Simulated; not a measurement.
# ZrCo$_{3}$B$_{2}$: reading a single point

```xyz
6
Lattice="2.4631 4.2662 0.0000 -2.4631 4.2662 0.0000 0.0000 0.0000 3.0826" Properties=species:S:1:pos:R:3 pbc="T T T"
Zr    0.0000    0.0000    0.0000
Co    0.0000    4.2662    1.5413
Co    1.2316    2.1331    1.5413
Co   -1.2316    2.1331    1.5413
B    -0.0002    2.8443    0.0000
B    -0.0002    5.6882    0.0000
```

Level: PBE, no spin polarisation; 420 eV; 8×8×11 Γ-centred mesh; cold occupations (width 0.2723 eV); the program, fixed geometry.

(1) What do density and ELF say about some of the short contacts?

(2) Is there a gap?

(3) Is it stable against the elements?

(4) Are the atoms at rest?

Origin: a database entry at a rescaled volume. Caveats: no spin polarisation, so a magnetic state may lie lower; wide smearing.

Results:

(1) Co–B at 2.10 Å: least valence density 0.54 e/Å³ and ELF 0.49 there. Co–Co at 2.46 Å: least valence density 0.38 e/Å³ and ELF 0.30 there. Zr–B at 2.84 Å: least valence density 0.20 e/Å³ and ELF 0.16 there. These are pseudo-fields; inside the PAW spheres they differ from the all-electron ones.

(2) It is a metal, with about 3.2 states/eV a cell as the mean within 0.25 eV of the Fermi level, mostly Co d (63 %) and Zr d (20 %).

(3) -0.56 eV an atom against the elements' usual phases (free molecules for gases, crystals otherwise, with no correction for O₂ or N₂), so it is bound against them; other compounds may still compete. Relaxing would lower it.

(4) The forces vanish by the symmetry of the sites.

The run behind this (6 atoms in its input) took 63 s on one thread (processor not recorded). The program was a development build.
